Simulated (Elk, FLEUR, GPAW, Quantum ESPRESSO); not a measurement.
**Equation of state of SiC under LDA**

Symmetry: F-43m, No. 216, cubic system. The conventional cell has a = 4.358 Å, b = 4.358 Å, c = 4.358 Å, α = 90.00°, β = 90.00°, γ = 90.00°. Si (site symmetry -43m) has 4 C at 1.89 Å as nearest neighbours. C (site symmetry -43m) is surrounded by 4 Si at 1.89 Å.

The cell was scaled at fixed shape and fractions and run with Quantum ESPRESSO, PseudoDojo 0.4.1 SR LDA standard, cutoff 1116 eV; LDA, k mesh 10 × 10 × 10 on the cell of 2 atoms, fermi-dirac occupations of 0.05 eV, no spin polarisation, no spin-orbit coupling. Energies are those that the program minimises, any entropy of the smearing included.

```csv
V (Å³/atom),energy over the lowest row (meV/atom)
9.7252,11.50
9.9321,2.45
10.1391,0.00
10.3460,3.52
10.5529,?
10.7598,26.28
10.9667,44.53
```

Problem. Fit the third-order Birch-Murnaghan form, give V0, B0 and B′, and predict the energy left open.

Solution. With y = (V0/V)^(2/3), E = E0 + (9 V0 B0/16) [(y - 1)³ B′ + (y - 1)² (6 - 4y)]. Least squares through the rows shown give V0 = 10.1171 Å³/atom, E0 = -0.04 meV, B0 = 228.4 GPa (1 eV/Å³ = 160.218 GPa) and B′ = 3.89, with a largest miss of 0.01 meV. At V = 10.5529 the form with these constants gives 12.45 meV; the run gave 12.45 meV an atom. Other set-ups at this level, from all their volumes (Å³/atom, GPa): Elk, all-electron APW+lo, large basis: V0 10.151, B0 229.2; FLEUR, all-electron, FLAPW: V0 10.134, B0 229.7; GPAW, HGH pseudopotentials: V0 10.026, B0 227.9; GPAW, the program's PAW data sets (release 1.2.1) made for this functional: V0 10.205, B0 229.8. Measured volume: 10.36 Å³/atom at 297 K (a printed reference work), so the fit lies -2.3 % from it. The runs are for a static lattice.

Wall-clock times with 2 atoms in the input, where recorded: LDA equation of state in Quantum ESPRESSO, 1.7 min on one thread. Each time covers all that its run computed. The hosts were shared with other jobs, which can slow a run. The version of Quantum ESPRESSO was 7.5.
